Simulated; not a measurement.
Sc:

```
Sc
1.0
     3.30900    0.00000    0.00000
    -1.65450    2.86568    0.00000
     0.00000    0.00000    5.27330
Sc
2
Cartesian
  1.6545 0.9552 3.9550
  0.0000 1.9105 1.3183
```

Base run:

| Item | Value |
| --- | --- |
| Program | unnamed code |
| Functional | LDA |
| Potentials or basis | all-electron LAPW, scalar-relativistic |
| Cutoff | 168 eV (chosen from the basis error) |
| Basis error allowed | 0.001 eV/atom |
| k mesh | 9 × 9 × 5 |
| Occupations | fermi-dirac, width 0.05 eV |
| Spin | no spin polarisation |

Its results: pressure -5.3 GPa.

The run is repeated on the same cell with these changes: functional from LDA to r2SCAN. What comes out?

Pressure -0.1 GPa.

Timing: of two timed runs behind this (inputs of 2 atoms), the shorter took 6.4 s of wall time and the longer 8.4 s, on one thread of Arm Neoverse V2. The hosts were shared, so the times are rough. The program was a development build.
